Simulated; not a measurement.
Input and command of a calculation (plane waves; scalar-relativistic PAW potentials unless the input names others):

```yaml
crystal:
  lattice:
    - [3.1889304, 0.0, 0.0]
    - [-1.5944652, 2.76169474, 0.0]
    - [0.0, 0.0, 5.19235725]
  atoms:
    - { symbol: Ga, position: [0.66666667, 0.33333333, 0.49908371] }
    - { symbol: Ga, position: [0.33333333, 0.66666667, 0.99908371] }
    - { symbol: "N", position: [0.66666667, 0.33333333, 0.87591629] }
    - { symbol: "N", position: [0.33333333, 0.66666667, 0.37591629] }
basis:
  ecutwfc: 420
kpoints:
  mp_grid: { grid: [12, 12, 6] }
hamiltonian:
  xc: pbe
scf:
  occupations: { method: fermi_dirac, width: 2.0 }
  max_iter: 100
output:
  forces: true
  eigenvalues: true
  stress: true
relax:
  adjacent_minimum: "off"
  f_tol: 0.005
  max_steps: 80
  cell: { stress_tol: 0.05 }
```

```bash
dft run input.yaml --threads 4 --pin off --max-ram 8192MiB --backend cpu --events-out ev --progress --plain --runs-dir out
```

Abridged log:
```
Basis set: ecut = 420 eV, 917 PW (Γ), exchange–correlation on 48×48×72 points (8 copies of the dense FFT grid, shifted against one another)
Bands: 44, of which v1, the nominal top of the filled ones, is band 18 counted from 1 (17 counted from 0)
Symmetry: 12 space group operations
k-points: 76 of 864 (time reversal used)
SCF iter   1: F=—  HF=-8340.346559 eV  |F-HF|=—  |Δ(HF+E_count)|=         —  Δρ=2.44e-2  dr2=3.48e-1  ethr=1.77e-3  ⟨swp⟩=6.8  Hψ=15431  notcnv=0
SCF iter   2: F=—  HF=-8340.305795 eV  |F-HF|=—  |Δ(HF+E_count)|=   4.08e-2  Δρ=1.55e-2  dr2=1.50e-1  ethr=9.68e-4  ⟨swp⟩=1.0  Hψ=3952  notcnv=0
SCF iter   3: F=—  HF=-8340.281330 eV  |F-HF|=—  |Δ(HF+E_count)|=   2.45e-2  Δρ=2.84e-3  dr2=3.38e-3  ethr=4.17e-4  ⟨swp⟩=1.0  Hψ=3346  notcnv=0
SCF iter   4: F=—  HF=-8340.282555 eV  |F-HF|=—  |Δ(HF+E_count)|=   1.22e-3  Δρ=9.11e-4  dr2=3.79e-4  ethr=9.40e-6  ⟨swp⟩=2.9  Hψ=5294  notcnv=0
SCF iter   5: F=—  HF=-8340.282345 eV  |F-HF|=—  |Δ(HF+E_count)|=   2.10e-4  Δρ=5.00e-4  dr2=9.43e-5  ethr=1.05e-6  ⟨swp⟩=2.1  Hψ=4423  notcnv=0
SCF iter   6: F=—  HF=-8340.282389 eV  |F-HF|=—  |Δ(HF+E_count)|=   4.36e-5  Δρ=1.53e-4  dr2=1.27e-5  ethr=2.62e-7  ⟨swp⟩=2.4  Hψ=5743  notcnv=0
SCF iter   7: F=—  HF=-8340.282394 eV  |F-HF|=—  |Δ(HF+E_count)|=   5.74e-6  Δρ=2.99e-5  dr2=4.60e-7  ethr=3.53e-8  ⟨swp⟩=2.1  Hψ=4075  notcnv=0
SCF iter   8: F=-8340.282395 eV  HF=-8340.282395 eV  |F-HF|=9.92e-9  |Δ(HF+E_count)|=   2.81e-7  Δρ=7.88e-6  dr2=3.20e-8  ethr=2.78e-10  ⟨swp⟩=5.5  Hψ=12587  notcnv=0
SCF 1 converged in 8 iterations: F = -8340.282395 eV  dr2 = 3.20e-8
relax step   1: F+E_penalty+E_count = -8340.28239470 eV  Δ(F+E_penalty+E_count) = +0.000e0 eV  max|allowed force component| = 1.131e-1 eV/Å  Δτ_max = 0.0000 Å  P = +31.037 GPa  Ω = 45.728 Å³  (8 SCF iters, dr2 threshold 1.00e-7 eV, accepted)
Crystal: 4 atoms, lattice volume = 50.405 Å³
Basis set: ecut = 420 eV, 991 PW (Γ), exchange–correlation on 48×48×72 points (8 copies of the dense FFT grid, shifted against one another)
Initial density: handed on by an earlier stage of this run
Initial wavefunctions: those handed on with the density
   ...
SCF iter   1: F=—  HF=-8341.623824 eV  |F-HF|=—  |Δ(HF+E_count)|=         —  Δρ=1.26e-3  dr2=1.08e-4  ethr=3.10e-7  ⟨swp⟩=3.0  Hψ=23944  notcnv=0
SCF iter   2: F=—  HF=-8341.632375 eV  |F-HF|=—  |Δ(HF+E_count)|=   8.55e-3  Δρ=6.31e-4  dr2=1.70e-5  ethr=3.00e-7  ⟨swp⟩=2.0  Hψ=5079  notcnv=0
SCF iter   3: F=—  HF=-8341.635129 eV  |F-HF|=—  |Δ(HF+E_count)|=   2.75e-3  Δρ=1.02e-4  dr2=7.26e-7  ethr=4.73e-8  ⟨swp⟩=2.3  Hψ=6441  notcnv=0
SCF iter   4: F=—  HF=-8341.635191 eV  |F-HF|=—  |Δ(HF+E_count)|=   6.20e-5  Δρ=3.60e-5  dr2=4.01e-7  ethr=2.02e-9  ⟨swp⟩=2.0  Hψ=4807  notcnv=0
SCF iter   5: F=—  HF=-8341.635194 eV  |F-HF|=—  |Δ(HF+E_count)|=   2.67e-6  Δρ=1.41e-5  dr2=9.66e-8  ethr=1.11e-9  ⟨swp⟩=2.0  Hψ=4363  notcnv=0
SCF iter   6: F=—  HF=-8341.635194 eV  |F-HF|=—  |Δ(HF+E_count)|=   3.12e-7  Δρ=3.96e-6  dr2=1.56e-8  ethr=2.68e-10  ⟨swp⟩=2.0  Hψ=4836  notcnv=0
SCF iter   7: F=—  HF=-8341.635194 eV  |F-HF|=—  |Δ(HF+E_count)|=   1.36e-8  Δρ=1.11e-6  dr2=1.45e-9  ethr=4.34e-11  ⟨swp⟩=2.4  Hψ=5345  notcnv=0
SCF iter   8: F=-8341.635194 eV  HF=-8341.635194 eV  |F-HF|=1.82e-12  |Δ(HF+E_count)|=   1.05e-9  Δρ=9.52e-8  dr2=6.01e-12  ethr=1.00e-12  ⟨swp⟩=4.4  Hψ=12722  notcnv=0
SCF 11 converged in 8 iterations: F = -8341.635194 eV  dr2 = 6.01e-12
SCF converged after 8 iterations
Free energy (F): -8341.635194 eV
Harris-Foulkes:  -8341.635194 eV  (|F-HF|=1.82e-12)
Internal energy: -8321.771666 eV  (E = F + TS)
E sigma→0 (E₀):  -8331.703430 eV
Entropy (-TS):   -19.863527 eV (-4965.882 meV/atom)
Fermi energy:    5.704233 eV
--- Forces (eV/Å), atoms counted from 1 ---
  atom   1  Ga     0.00000000     0.00000000    -0.00184445
  atom   2  Ga     0.00000000     0.00000000    -0.00184445
  atom   3  N      0.00000000     0.00000000     0.00184433
  atom   4  N      0.00000000     0.00000000     0.00184433
--- Stress (GPa, compression-positive) ---
        0.033686       0.000000       0.000000
        0.000000       0.033686       0.000000
        0.000000       0.000000       0.049138
  P = ⅓ Tr σ = 0.0388 GPa (0.388 kbar)
--- Relaxed structure (9 steps of the walk, 9 accepted, 2 SCFs on fresh bases) ---
  F+E_penalty+E_count = -8341.63519391 eV   max|allowed force component| = 1.844e-3 eV/Å   (the final SCF, on the basis selected at the relaxed cell)
  cell:  # Å, volume = 69.2846 Å³
    - [3.64539847, 0.0, 0.0]
    - [-1.82269923, 3.15700769, 0.0]
    - [0.0, 0.0, 6.02027092]
  atoms:
    - { symbol: Ga, position: [0.66666666, 0.33333333, 0.50115181] }
    - { symbol: Ga, position: [0.33333333, 0.66666666, 1.00115181] }
    - { symbol: N, position: [0.66666666, 0.33333333, 0.87384818] }
    - { symbol: N, position: [0.33333333, 0.66666666, 0.37384818] }
```

Question: What should be changed?

Answer: The fault is a smearing of electronvolts (scf.occupations: {"method": "gaussian", "width": 0.02} → {"method": "fermi_dirac", "width": 2.0}, the first being the value of the sound run). Setting it back cures it. The run converged all the same, with an energy at zero smearing 1.0 eV/atom above the reference's, a relaxed volume of 17.32 Å³/atom, pressure 0.04 GPa, largest force 0.002 eV/Å, no gap on the mesh, so convergence alone doesn't show that an input is right. A reference run from the same start on usual settings converged, and the end of its own relaxation has a relaxed volume of 11.76 Å³/atom, pressure 0.00 GPa, largest force 0.000 eV/Å, gap on the mesh 1.71 eV.

Time: 110 s on 4 threads of AMD EPYC (Zen 3), with other jobs on the host, peak memory 0.6 GiB.